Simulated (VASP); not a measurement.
## SnSeS under changes of volume

One of the cells (26.495 Å³/atom); the others are scaled copies at fixed shape and fractional positions:

```
Sn Se S
1.0
     3.78511    0.00000    0.00000
    -1.89255    3.27800    0.00000
     0.00000    0.00000    6.40617
Sn Se S
1 1 1
Cartesian
  0.0000 2.1853 0.0490
  0.0000 0.0000 4.8540
  1.8926 1.0927 1.5032
```

The cell comes from a database or a generator and needn't be the stable form of this composition.

* Program: VASP 6.6.1
* Functional: PBEsol
* Potentials or basis: VASP PAW PBE potentials, release 64 (Sn_d, Se, S)
* Cutoff: 520 eV
* k mesh: 8 × 8 × 4
* Occupations: fermi-dirac, width 0.05 eV
* Spin: no spin polarisation

| volume (Å³/atom) | energy over the lowest point (meV/atom) | pressure (GPa) | gap on the mesh (eV) | largest force (eV/Å) |
| --- | --- | --- | --- | --- |
| 24.417 | 15.07 | 4.0 | 1.03 | 0.728 |
| 24.936 | 4.86 | 2.3 | 1.00 | 0.487 |
| 25.456 | 0.00 | 0.7 | 0.96 | 0.266 |
| 26.495 | 4.06 | -1.9 | 0.89 | 0.124 |
| 27.015 | 11.99 | -3.0 | 0.86 | 0.295 |
| 27.534 | ? | ? | ? | ? |

What does the run at 27.534 Å³/atom give?

Energy over the lowest point 23.27 meV/atom; pressure -4.0 GPa; gap on the mesh 0.82 eV; largest force 0.453 eV/Å.

Worked out: A Birch-Murnaghan fit of order 3 (a polynomial in V^(-2/3)) to the other rows has its minimum at 25.72 Å³/atom with B0 = V·E''(V) = 68 GPa and B' = 4.8 at fixed shape and positions, which overstates the stiffness. It gives 23.25 meV/atom at 27.534 Å³/atom, against the run's 23.27, and -dE/dV = -4.0 GPa, against -4.0. A straight line through the other rows of the gap, of slope -1.72 eV per unit of ln V, extrapolates to 0.83 eV, against the run's 0.82.

Energies are extrapolated to zero smearing.

Caveats: the PAW data sets were made with another functional, which shifts forces and pressure a little; spin-orbit coupling is left out, which moves the levels of the heavy elements; this functional lacks dispersion, which binds the layers, so the pressure and a relaxed spacing across them are unreliable.

A mesh can miss the band edges.

Time and hardware: 6 timed runs behind this (PBEsol equation of state; inputs of 3 atoms) took 33 to 47 s of wall time each (median 38 s), on one MPI rank of Intel Xeon Platinum 8488C (Sapphire Rapids). Launch command: `mpirun -np 1 vasp_std > vasp.out`. The hosts were shared, so the times are rough.
